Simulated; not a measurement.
# TaC (110): what the settings of a slab run do, part 2 of 2

Aim: change the settings of a slab run of TaC (110), some on purpose to poor values, and see what happens to convergence, surface energy and work function.

DFT PBEsol, scalar-relativistic, plane waves, PAW.

## Step 9: Changed: vacuum of 3 Å

File input.yaml:

```yaml
crystal:
  lattice:
    - [3.1393031999, 0.0, 0.0]
    - [0.0, 4.4396451617, 0.0]
    - [0.0, 0.0, 12.4179095998]
  atoms:
    - { symbol: Ta, position: [0.5, 0.5, 0.1207932775] }
    - { symbol: C, position: [0.5, 0.0, 0.1207932775] }
    - { symbol: Ta, position: [0.0, 0.0, 0.2471955183] }
    - { symbol: C, position: [0.0, 0.5, 0.2471955183] }
    - { symbol: Ta, position: [0.5, 0.5, 0.3735977592] }
    - { symbol: C, position: [0.5, 0.0, 0.3735977592] }
    - { symbol: Ta, position: [0.0, 0.0, 0.5] }
    - { symbol: C, position: [0.0, 0.5, 0.5] }
    - { symbol: Ta, position: [0.5, 0.5, 0.6264022408] }
    - { symbol: C, position: [0.5, 0.0, 0.6264022408] }
    - { symbol: Ta, position: [0.0, 0.0, 0.7528044817] }
    - { symbol: C, position: [0.0, 0.5, 0.7528044817] }
    - { symbol: Ta, position: [0.5, 0.5, 0.8792067225] }
    - { symbol: C, position: [0.5, 0.0, 0.8792067225] }
basis:
  ecutwfc: 420
kpoints:
  mp_grid: { grid: [11, 8, 1] }
hamiltonian:
  xc: pbesol
scf:
  occupations: { method: gaussian, width: 0.1 }
  max_iter: 60
output:
  forces: true
  stress: true
  eigenvalues: true
efield:
  axis: 3
  dipole_correction: true
  ramp_width: 0.04
```

The run is started by

```
$ dft run input.yaml --threads 2 --pin off --max-ram 5632MiB --backend cpu --events-out ev --progress --plain --runs-dir out
```

The program printed, cut to the lines that bear on the results:

```text
Warning: RAYON_NUM_THREADS=2 ignored (pool sized by the plan → 2); use --threads N
[...]
Pseudopotentials: kind: paw
Pseudopotential: Ta, paw, valence charge 13, recommended cutoff 420 eV (normal), Ta.paw
Pseudopotential: C, paw, valence charge 4, recommended cutoff 420 eV (normal), C.paw
Functional definition: PBEsol
[...]
Crystal: 14 atoms, lattice volume = 173.073 Å³
Basis set: ecut = 420 eV, 3389 PW (Γ), exchange–correlation on 48×60×180 points (8 copies of the dense FFT grid, shifted against one another)
Bands: 74, of which v1, the nominal top of the filled ones, is band 60 counted from 1 (59 counted from 0)
Symmetry: 4 space group operations
k-points: 30 of 88
[...]
SCF iter   1: F=—  HF=-70376.406352 eV  |F-HF|=—  |Δ(HF+E_count)|=         —  Δρ=1.51e-2  dr2=4.70e0  ethr=1.77e-3  p=0.000 e·Å  D=3.05e-14 V/Å  ΔV_dip=-0.00 eV  dr2_dipole=5.55e-7  V_vac-E_F(+/−)=-5.81/-3.56 eV  ⟨swp⟩=7.0  Hψ=8889  notcnv=0  defer=1
[...]
WARN: efield: at this solve's end the planar-averaged density reaches 8.36e-1 e/Å³ inside the ramp window [0.8995, 0.1005] (bound 1e-5 e/Å³); the window's nearer edge stands 0.25 Å from this solve's nearest atom along the axis. Its work functions, free energy, forces, stress, dipole, [...]
Dipole field:    D = 0.000517 V/Å  (p = 0.000495 e·Å, saw-weighted, corrected)
Work function:   Φ+ = -5.5012 eV (in doubt: plateau slope 2.3e1 eV/Å)   Φ− = -3.2169 eV (in doubt: plateau slope 2.3e1 eV/Å)
Levels:          The Fermi level and band energies are counted from a zero that moves with the ramp; work functions are not
Vacuum region:   at the solve's end the planar-averaged density reaches 8.36e-1 e/Å³ inside the ramp window [0.8995, 0.1005] (bound 1e-5 e/Å³)
[...]
--- Forces (eV/Å), atoms counted from 1 ---
  atom   1  Ta     0.00000000     0.00000000     1.90330255
  atom   2  C      0.00000000     0.00000000     0.24183505
  atom   3  Ta     0.00000000     0.00000000    -1.35001691
  atom   4  C      0.00000000     0.00000000    -1.00151076
  atom   5  Ta     0.00000000     0.00000000    -0.72931361
  atom   6  C      0.00000000     0.00000000     0.23737268
  atom   7  Ta     0.00000000     0.00000000    -0.00001416
  atom   8  C      0.00000000     0.00000000    -0.00002325
[...]
--- Stress (GPa, compression-positive) ---
       -2.760707       0.000000       0.000000
        0.000000     -11.841833       0.000000
        0.000000       0.000000      -6.260514
  P = ⅓ Tr σ = -6.9544 GPa (-69.544 kbar)
--- Band table (eV; the first three rows and the last of 30) ---
[...]
```

Run time: 25 s. Hardware: 2 threads of Arm Neoverse V1, shared host; peak memory 0.58 GiB.

This gives work function -5.50 eV (top face), -3.22 eV (bottom face). The log marks the vacuum level as in doubt, so these levels are not sound.

## Step 10: Setting: cutoff 360 eV

File input.yaml:

```yaml
crystal:
  lattice:
    - [3.1393031999, 0.0, 0.0]
    - [0.0, 4.4396451617, 0.0]
    - [0.0, 0.0, 24.4179095998]
  atoms:
    - { symbol: Ta, position: [0.5, 0.5, 0.3071515999] }
    - { symbol: C, position: [0.5, 0.0, 0.3071515999] }
    - { symbol: Ta, position: [0.0, 0.0, 0.3714343999] }
    - { symbol: C, position: [0.0, 0.5, 0.3714343999] }
    - { symbol: Ta, position: [0.5, 0.5, 0.4357172] }
    - { symbol: C, position: [0.5, 0.0, 0.4357172] }
    - { symbol: Ta, position: [0.0, 0.0, 0.5] }
    - { symbol: C, position: [0.0, 0.5, 0.5] }
    - { symbol: Ta, position: [0.5, 0.5, 0.5642828] }
    - { symbol: C, position: [0.5, 0.0, 0.5642828] }
    - { symbol: Ta, position: [0.0, 0.0, 0.6285656001] }
    - { symbol: C, position: [0.0, 0.5, 0.6285656001] }
    - { symbol: Ta, position: [0.5, 0.5, 0.6928484001] }
    - { symbol: C, position: [0.5, 0.0, 0.6928484001] }
basis:
  ecutwfc: 360
kpoints:
  mp_grid: { grid: [11, 8, 1] }
hamiltonian:
  xc: pbesol
scf:
  occupations: { method: gaussian, width: 0.1 }
output:
  forces: true
  stress: true
  eigenvalues: true
efield:
  axis: 3
  dipole_correction: true
  ramp_width: 0.04
```

The run is started by

```
$ dft run input.yaml --threads 2 --pin off --max-ram 5632MiB --backend cpu --events-out ev --progress --plain --runs-dir out
```

The program printed, cut to the lines that bear on the results:

```text
Warning: basis.ecutwfc = 360 eV is below the records' recommended 420 eV, and the density's cutoff is lower with it unless basis.ecutrho_ratio is high enough to keep the records' density cutoff: compare with a run at a higher cutoff
Warning: RAYON_NUM_THREADS=2 ignored (pool sized by the plan → 2); use --threads N
[...]
[... 4 set-up lines as earlier in the session ...]
[...]
Crystal: 14 atoms, lattice volume = 340.322 Å³
Basis set: ecut = 360 eV, 5243 PW (Γ), exchange–correlation on 40×60×320 points (8 copies of the dense FFT grid, shifted against one another)
Bands: 74, of which v1, the nominal top of the filled ones, is band 60 counted from 1 (59 counted from 0)
[... 1 set-up line as earlier in the session ...]
k-points: 30 of 88
[...]
SCF converged after 9 iterations
Free energy (F): -70374.601486 eV
[...]
E sigma→0 (E₀):  -70374.587345 eV
Entropy (-TS):   -0.028283 eV (-2.020 meV/atom)
Fermi energy:    6.713006 eV
Dipole field:    D = 0.000000 V/Å  (p = 0.000001 e·Å, saw-weighted, corrected)
Work function:   Φ+ = 4.1129 eV   Φ− = 4.1129 eV
Levels:          The Fermi level and band energies are counted from a zero that moves with the ramp; work functions are not
[...]
--- Forces (eV/Å), atoms counted from 1 ---
  atom   1  Ta     0.00000000     0.00000000     3.06460962
  atom   2  C      0.00000000     0.00000000    -0.28623609
  atom   3  Ta     0.00000000     0.00000000    -1.09303878
  atom   4  C      0.00000000     0.00000000    -1.42641267
  atom   5  Ta     0.00000000     0.00000000    -0.53778160
  atom   6  C      0.00000000     0.00000000     0.01827612
  atom   7  Ta     0.00000000     0.00000000    -0.00000009
  atom   8  C      0.00000000     0.00000000     0.00000081
[...]
--- Stress (GPa, compression-positive) ---
       -2.104828       0.000000       0.000000
        0.000000      -6.562331       0.000000
        0.000000       0.000000      -4.100635
  P = ⅓ Tr σ = -4.2559 GPa (-42.559 kbar)
--- Band table (eV; the first three rows and the last of 30) ---
[...]
```

Run time: 35 s. Hardware: 2 threads of Arm Neoverse V1, shared host; peak memory 0.76 GiB.

Read from this run: work function 4.11 eV.

## Step 11: What each setting did

The summary covers parts 1 to 2.

| change | outcome | SCF cycles | time | ΔE (meV/atom) | Δγ (J/m²) | Δφ, top face (eV) | largest force (eV/Å) |
| --- | --- | --- | --- | --- | --- | --- | --- |
| base run | converged | 9 | 64 s | 0 | 0 | 0 | 3.068 |
| mixing β = 0.9 | converged | 9 | 43 s | 0.0 | 0.000 | 0.00 | 3.068 |
| n_extra_bands = 0 | refused | 0 | 0.14 s |  |  |  |  |
| no preconditioner, β = 0.7 | converged | 17 | 68 s | 0.0 | 0.000 | 0.00 | 3.068 |
| field of 0.6 V/Å along c | converged with warnings | 16 | 91 s | -13.2 |  |  | 3.057 |
| dipole ramp at c = 0.733 | timeout | 17 | 3.8 min |  |  |  |  |
| dipole ramp at c = 0.643 | refused | 0 | 0.47 s |  |  |  |  |
| k mesh 5×4×1 | converged | 9 | 13 s | -1.9 | -0.015 | -0.16 | 3.074 |
| vacuum of 3 Å | converged with warnings | 11 | 25 s | -100.8 | -0.811 | -9.61 | 1.910 |
| cutoff 360 eV | converged with warnings | 9 | 35 s | +12.6 |  | 0.00 | 3.065 |

What this shows: Changes count from the base run, and γ keeps the base's bulk energy; total energies of different functionals are not compared. No result came from: n_extra_bands = 0; dipole ramp at c = 0.733; dipole ramp at c = 0.643. The surface energy moves most with vacuum of 3 Å (-0.811 J/m²). The work function is most disturbed by vacuum of 3 Å (-9.61 eV). A run that converges on a poor setting still gives a wrong number; convergence of the SCF says nothing on that.
